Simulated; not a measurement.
**CaIn: a faulty run and its cure**

The input below was meant for crystalline CaIn, with PBE, plane waves and PAW.

```yaml
crystal:
  lattice:
    - [3.84336532, 0.0, 0.0]
    - [0.0, 3.84336532, 0.0]
    - [0.0, 0.0, 3.84336532]
  atoms:
    - { symbol: Ca, position: [0.0, 0.0, 0.0] }
    - { symbol: In, position: [0.5, 0.5, 0.5] }
basis:
  ecutwfc: 420
kpoints:
  mp_grid: { grid: [12, 12, 12] }
hamiltonian:
  xc: pbe
scf:
  occupations: { method: gaussian, width: 0.1 }
  max_iter: 2
  convergence: { accept_max_iter: true }
  initial_density: { chi_scale: 0, normalization: atom }
output:
  forces: true
  stress: true
  eigenvalues: true
```

Output, shortened (HF is the Harris–Foulkes energy, dr2 the density residual in eV):

```text
Warning: output.stress: scf.convergence.accept_max_iter lets an SCF close with its threshold on dr2 unmet. What such a close leaves in the stress no threshold then bounds, and a free energy that looks settled does not show it. To mend it, remove scf.convergence.accept_max_iter
Pseudopotential: Ca, paw, valence charge 10, recommended cutoff 420 eV (normal)
Pseudopotential: In, paw, valence charge 13, recommended cutoff 420 eV (normal)
Crystal: 2 atoms, lattice volume = 56.772 Å³
Basis set: ecut = 420 eV, 1141 PW (Γ), exchange–correlation on 54×54×54 points (8 copies of the dense FFT grid, shifted against one another)
Bands: 16, of which v1, the nominal top of the filled ones, is band 12 counted from 1 (11 counted from 0)
Symmetry: 48 space group operations
Space group: Pm-3m (ITA 221), of the structure as read, at distance tolerance 3.8e-5 Å
k-points: 84 of 1728
Initial density: superposition of atomic densities
SCF iter   1: HF=-7415.711380 eV  Δρ=1.65e-2  dr2=1.94e-1
SCF iter   2: F=-7415.653121 eV  HF=-7415.664082 eV  Δρ=9.74e-3  dr2=5.05e-2
stopped at the declared iteration budget: scf.max_iter = 2 spent with dr2 = 5.0e-2 eV against the standard gate 1.0e-7 eV (scf.convergence.accept_max_iter; the run is reported unconverged — every observable carries the unconverged density's error)
SCF 1 stopped at its iteration budget after 2 iterations (unconverged): F = -7415.653121 eV  dr2 = 5.05e-2
SCF stopped at the declared iteration budget after 2 iterations (unconverged)
Free energy (F): -7415.653121 eV
E sigma→0 (E₀):  -7415.650182 eV
Entropy (-TS):   -0.005878 eV (-2.939 meV/atom)
Fermi energy:    8.631399 eV
--- Forces (eV/Å), atoms counted from 1 ---
  atom   1  Ca    -0.00000000     0.00000000     0.00000000
  atom   2  In     0.00000000     0.00000000     0.00000000
--- Stress (GPa, compression-positive) ---
        0.319809       0.000000      -0.000000
       -0.000000       0.319809       0.000000
        0.000000       0.000000       0.319809
  P = ⅓ Tr σ = 0.3198 GPa (3.198 kbar)
```

Problem. Name the fault and the cure.

Solution. The fault is an unconverged density accepted at the iteration limit. The numbers come from a density that isn't self-consistent. The cure is a higher limit and no acceptance.

Mended input, as a difference (which also takes the starting density of the reference run):

```diff
 scf:
-  max_iter: 2
-  convergence: { accept_max_iter: true }
-  initial_density: { chi_scale: 0, normalization: atom }
```

Result of the mended run: no gap, a pressure of 0.53 GPa.

Of two timed runs behind this (inputs of 2 atoms; 1 unconverged or failed), the shorter lasted 3.4 s of wall time and the longer 4.4 s, on 2 threads (processor not recorded). The program was a development build.
